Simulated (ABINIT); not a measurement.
# Nb (Im-3m) in ABINIT: settings compared

One crystal, Nb, is run at these levels: PBE, LDA, PBEsol, RPBE, BLYP; tasks: band structure.

All numbers are computed with ABINIT 10.8.3 (patched build); they aren't measurements. Logs are shortened: lines on timing, memory, paths and dates and some standing lists are left out, and cuts for length are marked. The log counts tension as positive stress, the text compression.

## Step 1: The structure

It takes space group Im-3m (No. 229, cubic). Conventional cell: a = 3.328 Å, b = 3.328 Å, c = 3.328 Å, α = 90.00°, β = 90.00°, γ = 90.00°. Around Nb (site symmetry m-3m) lie 8 Nb at 2.88 Å.

## Step 2: Band structure, PBE

The input, run.abi:

```
ndtset 2

pp_dirpath "./"
pseudos "Nb.GGA_PBE-JTH.xml"

acell 5.4462775076 5.4462775076 5.4462775076
rprim
    -0.5773502692     0.5773502692     0.5773502692
     0.5773502692    -0.5773502692     0.5773502692
     0.5773502692     0.5773502692    -0.5773502692
ntypat 1
znucl 41
natom 1
typat 1
xred
     0.0000000000     0.0000000000     0.0000000000

ecut 19.0
pawecutdg 38.0
pawxcdev 0

ixc 11

occopt 3
tsmear 0.05 eV

nstep 100

iomode 3
prtwf 0
prteig 0
prtebands 0
prtden1 1

kptopt1 1
ngkpt1 11 11 11
nshiftk1 1
shiftk1 0.0 0.0 0.0
nband1 11
tolvrs1 1.0e-9

iscf2 -2
getden2 1
nband2 17
nbdbuf2 4
tolwfr2 1.0e-11
kptopt2 -5
ndivsm2 5
prteig2 1
kptbounds2
     0.0000000000     0.0000000000     0.0000000000
     0.5000000000    -0.5000000000     0.5000000000
     0.0000000000     0.0000000000     0.5000000000
     0.0000000000     0.0000000000     0.0000000000
     0.2500000000     0.2500000000     0.2500000000
     0.5000000000    -0.5000000000     0.5000000000
```

Potentials or basis: JTH PAW PBE v2.0.

Launch:

```
$ abinit run.abi > log 2>&1
```

run.abo:

```text
.Version 10.8.3 of ABINIT
 DATASET    1 : space group Im -3 m (#229); Bravais cI (body-center cubic)
================================================================================
 Values of the parameters that define the memory need for DATASET  1.
     intxc =       0    ionmov =       0      iscf =      17    lmnmax =      18
     lnmax =       6     mgfft =      24  mpssoang =       3    mqgrid =    3001
     natom =       1  nloc_mem =       2    nspden =       1   nspinor =       1
    nsppol =       1      nsym =      48    n1xccc =       1    ntypat =       1
    occopt =       3   xclevel =       2
       mpw =         499          nfft =       13824          nkpt =          56
 PAW method is used; the additional fine FFT grid is defined by:
   mgfftf=        32    nfftf =     32768
================================================================================
================================================================================

 DATASET    2 : space group Im -3 m (#229); Bravais cI (body-center cubic)
================================================================================
 Values of the parameters that define the memory need for DATASET  2.
     intxc =       0    ionmov =       0      iscf =      -2    lmnmax =      18
     lnmax =       6     mgfft =      24  mpssoang =       3    mqgrid =    3001
     natom =       1  nloc_mem =       2    nspden =       1   nspinor =       1
    nsppol =       1      nsym =      48    n1xccc =       1    ntypat =       1
    occopt =       3   xclevel =       2
       mpw =         502          nfft =       13824          nkpt =          30
 PAW method is used; the additional fine FFT grid is defined by:
   mgfftf=        32    nfftf =     32768
================================================================================
================================================================================

--------------------------------------------------------------------------------
------------- Echo of variables that govern the present computation ------------
--------------------------------------------------------------------------------
 -outvars: echo values of preprocessed input variables --------
            acell      5.4462775076E+00  5.4462775076E+00  5.4462775076E+00 Bohr
              amu      9.29063800E+01
             ecut      1.90000000E+01 Hartree
           getden1          0
           getden2          1
             iscf1         17
             iscf2         -2
                       outvar_i_n : Printing only first  50 k-points.
              ixc          11
           jdtset        1    2
                       outvar_i_n : Printing only first  50 k-points.
           kptopt1          1
           kptopt2         -5
         kptrlatt       11    0    0      0   11    0      0    0   11
          kptrlen1     5.99090526E+01
          kptrlen2     3.00000000E+01
[... 486 lines left out ...]
--- !ResultsGS
iteration_state: {dtset: 2, }
comment   : Summary of ground state results
lattice_vectors:
- [ -3.1444098,   3.1444098,   3.1444098, ]
- [  3.1444098,  -3.1444098,   3.1444098, ]
- [  3.1444098,   3.1444098,  -3.1444098, ]
lattice_lengths: [   5.44628,    5.44628,    5.44628, ]
lattice_angles: [109.471, 109.471, 109.471, ] # degrees, (23, 13, 12)
lattice_volume:   1.2435905E+02
convergence: {deltae:  0.000E+00, res2:  0.000E+00, residm:  9.988E-12, diffor:  0.000E+00, }
etotal    :  -5.75305320E+01
entropy   :   0.00000000E+00
fermie    :   4.97752751E-01
cartesian_stress_tensor: null
pressure_GPa: null
xred      :
- [  0.0000E+00,   0.0000E+00,   0.0000E+00, Nb]
cartesian_forces: null
force_length_stats: {min: null, max: null, mean: null, }
...

 Integrated electronic density in atomic spheres:
 ------------------------------------------------
 Atom  Sphere_radius  Integrated_density
    1        2.22094         10.14805631

================================================================================

 ----iterations are completed or convergence reached----

 Mean square residual over all n,k,spin=   45.518E-13; max=  99.883E-13
 reduced coordinates (array xred) for    1 atoms
       0.000000000000      0.000000000000      0.000000000000

 cartesian coordinates (angstrom) at end:
    1      0.00000000000000     0.00000000000000     0.00000000000000
 length scales=  5.446277507600  5.446277507600  5.446277507600 bohr
              =  2.882045939320  2.882045939320  2.882045939320 angstroms
 Eigenvalues (hartree) for nkpt=  30  k points:
 kpt#   1, nband= 17, wtk=  1.00000, kpt=  0.0000  0.0000  0.0000 (reduced coord)
  -1.50020   -0.59439   -0.59439   -0.59439    0.28329    0.51256    0.51256    0.51256
   0.61672    0.61672    1.01786    1.01786    1.01786    1.40636    1.40636    1.50763
   1.50763
 kpt#   2, nband= 17, wtk=  1.00000, kpt=  0.0714 -0.0714  0.0714 (reduced coord)
  -1.49940   -0.59775   -0.59590   -0.59590    0.29817    0.51120    0.51120    0.51934
   0.59511    0.62425    1.03789    1.04346    1.04346    1.27901    1.43161    1.49097
   1.49097
 kpt#   3, nband= 17, wtk=  1.00000, kpt=  0.1429 -0.1429  0.1429 (reduced coord)
  -1.49723   -0.60608   -0.60018   -0.60018    0.33797    0.51163    0.51163    0.53916
   0.54497    0.64297    1.08220    1.11106    1.11106    1.13252    1.42314    1.42314
   1.50706
 kpt#   4, nband= 17, wtk=  1.00000, kpt=  0.2143 -0.2143  0.2143 (reduced coord)
  -1.49422   -0.61542   -0.60647   -0.60647    0.38749    0.48835    0.52242    0.52242
   0.57044    0.66119    1.04298    1.12979    1.17329    1.17329    1.35256    1.35256
   1.54149
 kpt#   5, nband= 17, wtk=  1.00000, kpt=  0.2857 -0.2857  0.2857 (reduced coord)
[... 89 lines left out ...]
   0.63507    0.87483    0.90000    0.90000    1.19007    1.19007    1.22630    1.50564
   1.57121
 kpt#  28, nband= 17, wtk=  1.00000, kpt=  0.4167 -0.2500  0.4167 (reduced coord)
  -1.48817   -0.62752   -0.62752   -0.61268    0.40615    0.40615    0.52771    0.65421
   0.65421    0.88013    0.88350    0.88350    1.19348    1.19348    1.27661    1.40372
   1.53940
 kpt#  29, nband= 17, wtk=  1.00000, kpt=  0.4583 -0.3750  0.4583 (reduced coord)
  -1.48674   -0.62664   -0.62664   -0.62227    0.37757    0.37757    0.62832    0.68245
   0.68245    0.84679    0.84679    0.86174    1.20859    1.22414    1.22414    1.32227
   1.65206
 kpt#  30, nband= 17, wtk=  1.00000, kpt=  0.5000 -0.5000  0.5000 (reduced coord)
  -1.48616   -0.62620   -0.62620   -0.62620    0.36702    0.36702    0.69921    0.69921
   0.69921    0.82512    0.82512    0.82512    1.16603    1.24088    1.24088    1.29974
   1.72887

== END DATASET(S) ==============================================================
================================================================================

 -outvars: echo values of variables after computation  --------
            acell      5.4462775076E+00  5.4462775076E+00  5.4462775076E+00 Bohr
           etotal1    -5.7530532008E+01
            fcart1    -0.0000000000E+00 -0.0000000000E+00 -0.0000000000E+00
            rprim     -5.7735026920E-01  5.7735026920E-01  5.7735026920E-01
                       5.7735026920E-01 -5.7735026920E-01  5.7735026920E-01
                       5.7735026920E-01  5.7735026920E-01 -5.7735026920E-01
           strten1     7.8600061595E-05  7.8600061595E-05  7.8600061595E-05
                       0.0000000000E+00  0.0000000000E+00  0.0000000000E+00
 Calculation completed.
```

It took 16 s on 1 thread of AMD EPYC 7R43 (Zen 3), shared host; peak memory 0.09 GiB.

What came out:

```yaml
Free_energy: -1565.4855 eV
Pressure: -2.3 GPa
Band_gap_on_the_k_mesh: none (metal or under the smearing width)
Valence_electrons_inside_the_program's_atomic_spheres: Nb 10.15 (radii [1.1753] Å)
```

Levels at the corners of the path, in eV from the Fermi level:
```csv
point,band 4,band 5,band 6,band 7,band 8,band 9
Γ,-29.72,-5.84,0.40,0.40,0.40,3.24
H,-30.58,-3.56,-3.56,5.48,5.48,5.48
N,-29.73,-3.59,-1.56,2.21,3.26,3.92
Γ,-29.72,-5.84,0.40,0.40,0.40,3.24
P,-30.36,-1.04,-1.04,-1.04,4.05,4.05
H,-30.58,-3.56,-3.56,5.48,5.48,5.48
```

## Step 3: Band structure, LDA

run.abi: that of step 2 with these lines changed.

```diff
@@ -19,5 +19,4 @@
 pawecutdg 38.0
-pawxcdev 0
 
-ixc 11
+ixc 7
```

Potentials or basis: JTH PAW PBE v2.0.

Launch:

```
$ abinit run.abi > log 2>&1
```

Wall time 14 s (1 thread of AMD EPYC 7R43 (Zen 3), shared host); peak memory 0.1 GiB.

The run converged. Its results:

| Property | Result |
| --- | --- |
| Free energy | -1570.0168 eV |
| Pressure | -11.8 GPa |
| Band gap on the k mesh | none (metal or under the smearing width) |
| Valence electrons inside the program's atomic spheres | Nb 10.15 (radii [1.1753] Å) |

Levels at the corners of the path, in eV from the Fermi level:
```
point  band 3  band 4  band 5  band 6  band 7  band 8  band 9  band 10
    Γ  -29.63  -29.63   -5.84    0.39    0.39    0.39    3.21     3.21
    H  -30.50  -30.50   -3.56   -3.56    5.50    5.50    5.50     8.91
    N  -30.03  -29.64   -3.60   -1.57    2.27    3.23    3.89     6.25
    Γ  -29.63  -29.63   -5.84    0.39    0.39    0.39    3.21     3.21
    P  -30.27  -30.27   -1.03   -1.03   -1.03    4.02    4.02     9.08
    H  -30.50  -30.50   -3.56   -3.56    5.50    5.50    5.50     8.91
```

Caveat: the PAW data sets were made with another functional, which shifts forces and pressure a little.

## Step 4: Band structure, PBEsol

run.abi: that of step 3 with these lines changed.

```diff
@@ -19,4 +19,5 @@
 pawecutdg 38.0
+pawxcdev 0
 
-ixc 7
+ixc -116133
```

Potentials or basis: JTH PAW PBE v2.0.

Launch:

```
$ abinit run.abi > log 2>&1
```

run.abo:

```text
.Version 10.8.3 of ABINIT
 DATASET    1 : space group Im -3 m (#229); Bravais cI (body-center cubic)
================================================================================
 Values of the parameters that define the memory need for DATASET  1.
     intxc =       0    ionmov =       0      iscf =      17    lmnmax =      18
     lnmax =       6     mgfft =      24  mpssoang =       3    mqgrid =    3001
     natom =       1  nloc_mem =       2    nspden =       1   nspinor =       1
    nsppol =       1      nsym =      48    n1xccc =       1    ntypat =       1
    occopt =       3   xclevel =       2
       mpw =         499          nfft =       13824          nkpt =          56
 PAW method is used; the additional fine FFT grid is defined by:
   mgfftf=        32    nfftf =     32768
================================================================================
================================================================================

[... 661 lines left out ...]
  -1.48951   -0.62989   -0.62989   -0.61493    0.40087    0.40087    0.52274    0.64993
   0.64993    0.87430    0.87861    0.87861    1.19013    1.19013    1.26939    1.39817
   1.53269
 kpt#  29, nband= 17, wtk=  1.00000, kpt=  0.4583 -0.3750  0.4583 (reduced coord)
  -1.48806   -0.62900   -0.62900   -0.62459    0.37220    0.37220    0.62387    0.67848
   0.67848    0.84135    0.84135    0.85627    1.20041    1.22158    1.22158    1.31641
   1.64536
 kpt#  30, nband= 17, wtk=  1.00000, kpt=  0.5000 -0.5000  0.5000 (reduced coord)
  -1.48748   -0.62856   -0.62856   -0.62856    0.36162    0.36162    0.69553    0.69553
   0.69553    0.81932    0.81932    0.81932    1.15758    1.23866    1.23866    1.29367
   1.72191

== END DATASET(S) ==============================================================
================================================================================

 -outvars: echo values of variables after computation  --------
            acell      5.4462775076E+00  5.4462775076E+00  5.4462775076E+00 Bohr
           etotal1    -5.7525779113E+01
            fcart1    -0.0000000000E+00 -0.0000000000E+00 -0.0000000000E+00
            rprim     -5.7735026920E-01  5.7735026920E-01  5.7735026920E-01
                       5.7735026920E-01 -5.7735026920E-01  5.7735026920E-01
                       5.7735026920E-01  5.7735026920E-01 -5.7735026920E-01
           strten1     2.7362980780E-04  2.7362980780E-04  2.7362980780E-04
                       0.0000000000E+00  0.0000000000E+00  0.0000000000E+00
 Calculation completed.
```

Run time: 19 s. Hardware: 1 thread of AMD EPYC 7R43 (Zen 3), shared host; peak memory 0.1 GiB.

Results:

| Quantity | Value |
| --- | --- |
| Free energy | -1565.3562 eV |
| Pressure | -8.1 GPa |
| Band gap on the k mesh | none (metal or under the smearing width) |
| Valence electrons inside the program's atomic spheres | Nb 10.14 (radii [1.1753] Å) |

Levels at the corners of the path, in eV from the Fermi level:
```csv
point,band 2,band 3,band 4,band 5,band 6,band 7,band 8,band 9,band 10,band 11
Γ,-29.64,-29.64,-29.64,-5.86,0.41,0.41,0.41,3.24,3.24,14.16
H,-30.51,-30.51,-30.51,-3.57,-3.57,5.52,5.52,5.52,8.89,8.89
N,-30.91,-30.04,-29.65,-3.60,-1.56,2.21,3.26,3.93,6.26,11.56
Γ,-29.64,-29.64,-29.64,-5.86,0.41,0.41,0.41,3.24,3.24,14.16
P,-30.28,-30.28,-30.28,-1.04,-1.04,-1.04,4.05,4.05,9.16,11.73
H,-30.51,-30.51,-30.51,-3.57,-3.57,5.52,5.52,5.52,8.89,8.89
```

Caveat: the PAW data sets were made with another functional, which shifts forces and pressure a little.

(Part 1 of 2 ends here.)
